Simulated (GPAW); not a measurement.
# SnSe2 (P-3m1) in GPAW: a series of runs

The runs below take SnSe2 through single point, relaxation of cell and atoms, with PBE, revPBE+D3(BJ), PBEsol+D3(BJ), YS-PBE0.

Everything below comes from runs of GPAW 26.7.0. Logs are shortened: lines on timing, memory, paths and dates and some standing lists are left out, and cuts for length are marked. The log counts tension as positive stress, the text compression.

### Step 1. The crystal as given

It takes space group P-3m1 (No. 164, trigonal). Conventional cell: a = 3.811 Å, b = 3.811 Å, c = 6.136 Å, α = 90.00°, β = 90.00°, γ = 120.00°. Around Sn (site symmetry -3m) lie 6 Se at 2.68 Å. Se (site symmetry 3m) is surrounded by 3 Sn at 2.68 Å.

### Step 2. Single point, PBE

Input file run.py:

```python
from ase.dft.bandgap import bandgap
from ase.io import read, write
from ase.units import GPa
from gpaw import GPAW, PW

atoms = read('SnSe2.cif')

calc = GPAW(mode=PW(600),
            xc='PBE',
            kpts={'size': (13, 13, 7), 'gamma': True},
            occupations={'name': 'fermi-dirac', 'width': 0.05},
            nbands=24,
            convergence={'density': 1e-05, 'energy': 1e-05},
            maxiter=60,
            txt='gpaw.txt')
atoms.calc = calc
energy = atoms.get_potential_energy()
forces = atoms.get_forces()
stress = atoms.get_stress()
calc.write('gs.gpw')
write('result.traj', atoms)
print(f'Energy: {energy:.6f} eV')
print('Forces (eV/A):')
print(forces.round(4))
print('Stress (GPa):', (stress / GPa).round(3))
print('Fermi level:', round(calc.get_fermi_level(), 4), 'eV')
print(f'Gap: {bandgap(calc)[0]:.4f} eV, direct: {bandgap(calc, direct=True)[0]:.4f} eV')
```

Input file SnSe2.cif:

```cif
data_SnSe2
_cell_length_a 3.81100000
_cell_length_b 3.81100000
_cell_length_c 6.13600000
_cell_angle_alpha 90.00000000
_cell_angle_beta 90.00000000
_cell_angle_gamma 120.00000000
_space_group_name_H-M_alt 'P1'
_space_group_name_Hall 'P 1'
_space_group_IT_number 1
loop_
_space_group_symop_operation_xyz
'x,y,z'
loop_
_atom_site_label
_atom_site_type_symbol
_atom_site_symmetry_multiplicity
_atom_site_Wyckoff_symbol
_atom_site_fract_x
_atom_site_fract_y
_atom_site_fract_z
_atom_site_occupancy
Sn1 Sn 1 a 0.0000000000 0.0000000000 0.0000000000 1
Se1 Se 1 a 0.6666666667 0.3333333333 0.7510000000 1
Se2 Se 1 a 0.3333333333 0.6666666667 0.2490000000 1
```

Potentials or basis: GPAW PAW data sets (gpaw-data 1.2.1), pw.

Run with:

```bash
> OMP_NUM_THREADS=1 python run.py
```

gpaw.txt:

```text
__  _  _
 | _ |_)|_||  |
 |__||  | ||/\| - 26.7.0

Input parameters:
  mode=PW(ecut=600.0),
  convergence={'density': 1e-05, 'energy': 1e-05},
  kpts=MonkhorstPack(size=(13, 13, 7), gamma=True),
  maxiter=60,
  nbands=24,
  occupations=Occupations(name='fermi-dirac', width=0.05),
  xc=XC(name='PBE')

Diagonalizing LCAO Hamiltonian
Converting LCAO to pw mode

             Se

         Se

       Sn

Atoms  # Å, Bohr magnetons
|   | symbol |         x |        y |        z |    initial magnetic moments |
|---|--------|-----------|----------|----------|-----------------------------|
| 0 |     Sn |  0.000000 | 0.000000 | 0.000000 | ( 0.0000,  0.0000,  0.0000) |
| 1 |     Se |  1.905500 | 1.100141 | 4.608136 | ( 0.0000,  0.0000,  0.0000) |
| 2 |     Se | -0.000000 | 2.200282 | 1.527864 | ( 0.0000,  0.0000,  0.0000) |

Unit cell  # Å
| periodic |         x |        y |        z |  lengths |     angles |
|----------|-----------|----------|----------|----------|------------|
|      yes |  3.811000 | 0.000000 | 0.000000 | 3.811000 |  90.000000 |
|      yes | -1.905500 | 3.300423 | 0.000000 | 3.811000 |  90.000000 |
|      yes |  0.000000 | 0.000000 | 6.136000 | 6.136000 | 120.000000 |

Number of symmetries: 12
Symmetry operations  # r_c * U_cc + t_c -> r_c
|    | kind |            matrix            |
|----|------|------------------------------|
|  0 |  σ   |  1, 1, 0,  0,-1, 0,  0, 0, 1 |
|  1 |  S6  |  1, 1, 0, -1, 0, 0,  0, 0,-1 |
|  2 |  E   |  1, 0, 0,  0, 1, 0,  0, 0, 1 |
|  3 |  C2  |  1, 0, 0, -1,-1, 0,  0, 0,-1 |
|  4 |  C2  |  0, 1, 0,  1, 0, 0,  0, 0,-1 |
|  5 |  C3  |  0, 1, 0, -1,-1, 0,  0, 0, 1 |
|  6 |  S6  |  0,-1, 0,  1, 1, 0,  0, 0,-1 |
|  7 |  σ   |  0,-1, 0, -1, 0, 0,  0, 0, 1 |
|  8 |  σ   | -1, 0, 0,  1, 1, 0,  0, 0, 1 |
|  9 |  i   | -1, 0, 0,  0,-1, 0,  0, 0,-1 |
| 10 |  C3  | -1,-1, 0,  1, 0, 0,  0, 0, 1 |
| 11 |  C2  | -1,-1, 0,  0, 1, 0,  0, 0,-1 |

BZ-sampling:
  Number of BZ points: 1183
  Number of IBZ points: 126

  Monkhorst-Pack size: [13, 13, 7]
  Monkhorst-Pack shift: [0, 0, 0]

K-points  # in reciprocal-cell coordinates
|     |                                coordinates |     weight |
|-----|--------------------------------------------|------------|
|   0 | (  0.00000000,   0.00000000,   0.00000000) | 0.00084531 |
|   1 | (  0.00000000,   0.00000000,   0.14285714) | 0.00169062 |
|   2 | (  0.00000000,   0.00000000,   0.28571429) | 0.00169062 |
|   3 | (  0.00000000,   0.00000000,   0.42857143) | 0.00169062 |
|   4 | (  0.07692308,   0.00000000,  -0.42857143) | 0.00507185 |
|   5 | (  0.07692308,   0.00000000,  -0.28571429) | 0.00507185 |
|   6 | (  0.07692308,   0.00000000,  -0.14285714) | 0.00507185 |
|   7 | (  0.07692308,   0.00000000,   0.00000000) | 0.00507185 |
|   8 | (  0.07692308,   0.00000000,   0.14285714) | 0.00507185 |
|   9 | (  0.07692308,   0.00000000,   0.28571429) | 0.00507185 |
| ... |                                            |            |
| 125 | (  0.46153846,   0.46153846,   0.42857143) | 0.01014370 |

Plane wave coefficients: 2600
Cutoff: 600.0 eV

Spin-components: 1 (collinear spins)
Bands:           24
Projectors:      16
Spin-degeneracy: 2
Datatype:        complex128

Parallelization:
  kpt:    1
  domain: 1
  band:   1

Density:
  Valence electrons: 26.0
  Components: 1
  Grid points: [24 24 35]
  Charge: 0.0  # |e|

Potential:
  Grid points: [24 24 35]

species:
  Sn:
    name:    Tin
    Z:       50.0
    valence: 14
    core:    36
    charge:  0.0  # [|e|]
    compensation charges:
      type: gauss
      rc: 0.38  # [Å]
      lmax: 2
    cutoffs:
      filter: 2.23  # [Å]
      core: 2.35  # [Å]
    projectors
    | kind |    occ | energy [eV] | rcut [Å] |
    |------|--------|-------------|----------|
    |   5s |  2.000 |     -10.538 |    1.201 |
    |   5p |  2.000 |      -3.696 |    1.270 |
    |   4d | 10.000 |     -25.845 |    1.185 |
    |    s |        |      16.674 |    1.201 |
    |    p |        |      23.515 |    1.270 |
    |    d |        |       1.367 |    1.185 |

    Using partial waves for Sn as LCAO basis

  Se:
    name:    Selenium
    Z:       34.0
    valence: 6
    core:    28
    charge:  0.0  # [|e|]
    compensation charges:
      type: gauss
      rc: 0.27  # [Å]
      lmax: 2
    cutoffs:
      filter: 1.77  # [Å]
      core: 2.67  # [Å]
    projectors
    | kind |    occ | energy [eV] | rcut [Å] |
    |------|--------|-------------|----------|
    |   4s |  2.000 |     -17.277 |    0.847 |
    |   4p |  4.000 |      -6.512 |    1.005 |
    |    s |        |       9.935 |    0.847 |
    |    p |        |      20.699 |    1.005 |
    |    d |        |       0.000 |    0.847 |

    Using partial waves for Se as LCAO basis

Reference energy: -300217.757568  # eV

eigensolver:
  PPCG
  Converge bands: occupied
  niter=2

density mixing:
  MSR1-Mixer
  Pratt-step length: 0.05
  Maximum mixing coefficient: 0.75
  Old densities: 10
  SVD Regularization: 0.005
  Good broyden scale: 1.0
  Trust region scale: 1.0
  Backstep threshold: 4.0
  History deletion threshold: 6.0
  Fourier metric: weight=20.0, sigma=0.015

occupation numbers:
  Fermi-Dirac:
    width: 0.0500  # eV

poisson solver:
  ecut: 4800.0  # eV

xc functional:
  name: PBE with 2 nearest neighbor stencil

convergence criteria:
- Maximum integral of absolute [dens]ity change: 1e-05 electrons / valence electron
- Maximum [total energy] change in last 3 cyles: 1e-05 eV / valence electron
- Maximum integral of absolute [eigenst]ate change: 4e-08 eV^2 / valence electron
maximum number of iterations: 60

SCF iterations
|iter     | |      energy | eigst |  dens |
|---------|-|-------------|-------|-------|
|iter:   1| |  -12.199543 | +0.03 |       |
|iter:   2| |  -12.148552 | -2.20 | -1.22 |
|iter:   3| |  -11.974774 | -2.00 | -1.26 |
|iter:   4| |  -11.969922 | -2.78 | -1.77 |
|iter:   5| |  -11.969932 | -4.15 | -2.35 |
|iter:   6| |  -11.969926c| -4.53 | -2.62 |
|iter:   7| |  -11.969944c| -5.85 | -3.40 |
|iter:   8| |  -11.969946c| -6.79 | -3.96 |
|iter:   9| |  -11.969946c| -7.45c| -4.79 |
|iter:  10| |  -11.969946c| -7.98c| -5.52c|

Converged in 10 steps
Energy contributions relative to reference atoms: (reference = -300217.757568)

Energy contributions:
  Kinetic:          30.511015
  Coulomb:         -27.399980
  Zero:             -0.102321
  External:          0.000000
  Xc:              -14.978653
  Entropy:          -0.000018
  Spinorbit:         0.000000
  ----------------------------
  Free energy:     -11.969955
  Extrapolated:    -11.969946

dipole moment: (-6.350188, -10.998848, -20.448571)  # |e|*Ang

Fermi level: 5.556
Eigenvalues  # (at kpt = [0.000, 0.000, 0.000])
| band index |      eig [eV] | occ [0-2] |
|------------|---------------|-----------|
|          0 |       -16.127 |     2.000 |
|        ... |               |           |
|          5 |        -8.854 |     2.000 |
|          6 |        -7.078 |     2.000 |
|          7 |        -0.908 |     2.000 |
|          8 |         4.431 |     2.000 |
|          9 |         4.431 |     2.000 |
|         10 |         4.742 |     2.000 |
[... 8 lines left out ...]
|         19 |        14.089 |     0.000 |
|         20 |        14.780 |     0.000 |
|        ... |               |           |
|         23 |        15.930 |     0.000 |

Gap: 0.714 eV
Transition (v -> c):
  (s=0, k=11, n=12, [0.15, -0.08, 0.00]) -> (s=0, k=102, n=13, [0.46, 0.00, -0.29])
Direct/indirect transitions are different
Direct gap: 1.106 eV
Transition at: (s=0, k=0, n=12, [0.00, 0.00, 0.00])

Forces  # eV/Ang
|        x |        y |        z |
|----------|----------|----------|
|  0.00000 |  0.00000 |  0.00000 |  # Sn   0
|  0.00000 | -0.00000 | -0.76309 |  # Se   1
| -0.00000 |  0.00000 |  0.76309 |  # Se   2

Stress tensor  # eV/Ang^3
|         x |         y |         z |
|-----------|-----------|-----------|
| -0.029942 |  0.000000 |  0.000000 |
|  0.000000 | -0.029942 |  0.000000 |
|  0.000000 |  0.000000 | -0.039690 |

# Writing to gs.gpw (mode='')
```

It took 98 s on 1 thread of Intel Xeon Platinum 8488C (Sapphire Rapids), shared host; peak memory 0.35 GiB.

Results:

```yaml
Free_energy: -11.9700 eV
Pressure: 5.3 GPa
Largest_force: 0.763 eV/Å
Band_gap_on_the_k_mesh: 0.71 eV, indirect (least direct gap 1.11 eV)
```

Forces in eV/Å, atoms in the order of the input:
```
Sn   0.000  0.000  0.000
Se   0.000  0.000 -0.763
Se   0.000  0.000  0.763
```

Caveat: spin-orbit coupling is left out, which moves the levels of the heavy elements; an odd mesh through Γ misses points on the zone boundary, where band edges often lie; this functional lacks dispersion, which binds the layers, so the pressure and a relaxed spacing across them are unreliable.

[end of part 1 of 3]
